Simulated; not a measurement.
## Th2N2O: from the Kohn–Sham to the quasiparticle gap

```
CELL_PARAMETERS angstrom
3.95135 0.00000 0.00000
-1.97567 3.42197 0.00000
0.00000 0.00000 5.98873
ATOMIC_POSITIONS crystal
N 0.33333 0.66667 0.65123
N 0.66667 0.33333 0.34877
O 0.00000 0.00000 0.00000
Th 0.33333 0.66667 0.25324
Th 0.66667 0.33333 0.74676
```

Plane waves and PAW to 420 eV, scalar-relativistic (no spin–orbit coupling), 4×4×2 k-mesh, no spin polarisation.

Q: The PBE gap on this mesh is 2.43 eV. What does G0W0 make of it (Godby–Needs plasmon pole, bands and screening to 210 eV)?

A: 3.47 eV.

All runs:

| start | bands and screening to | empty bands | frequency model | start gap (eV) | G0W0 gap (eV) | ε∞ (x / y / z where they differ) | levels in doubt | core-seconds |
| --- | --- | --- | --- | --- | --- | --- | --- | --- |
| PBE | 80 eV | 131 | Godby–Needs plasmon pole | 2.43 | 3.23 | 7.3 | 0 | 39 |
| PBE | 140 eV | 304 | Godby–Needs plasmon pole | 2.43 | 3.39 | 7.2 | 0 | 180 |
| HSE06 | 140 eV | 304 | Godby–Needs plasmon pole | 3.59 | 3.70 | 5.6 | 0 | 480 |
| PBE | 210 eV | 559 | Godby–Needs plasmon pole | 2.43 | 3.47 | 7.2 | 0 | 870 |
| PBE | 140 eV | 304 | contour deformation | 2.43 | 3.45 | 7.2 | 0 | 150 |

In the linearised form a quasiparticle level is E + Z·(Σx + Σc − vxc), with Σc taken at E. Top filled level at k = (0.25, 0.25, -0.50): 13.264 + 0.7820 × (-21.402 + 2.293 + 18.826) = 13.043 eV. Lowest empty level at k = (0.00, 0.00, 0.00): 15.691 + 0.8135 × (-9.170 − 5.269 + 15.452) = 16.516 eV. The first moves by -0.22 eV and the second by +0.82 eV, which opens the gap. With all else alike, changing the cutoff for bands and screening from 80 eV to 140 eV moves the gap by +0.16 eV; changing the starting functional from PBE to HSE06 moves the gap by +0.31 eV; changing the frequency model from Godby–Needs plasmon pole to contour deformation moves the gap by +0.06 eV. Step by step in the cutoff (80, 140, 210 eV) the gap moves by +0.16 and +0.08 eV.

Caveats: core times come from shared hosts and scatter; empty f levels make the gap uncertain by about half an eV on these datasets; gaps and ε∞ are on a coarse mesh; its cell was relaxed in this study with PBE, without a dispersion term; screening past the cutoff is left out, which narrows the gap; spin–orbit coupling is left out; the structure was taken from the Materials Project database, whose cells are computed, and wasn't matched to a measured crystal.

Hardware for the timed runs behind this: 8 threads of Arm Neoverse V1. The machines were shared with other jobs. The program was a development build.
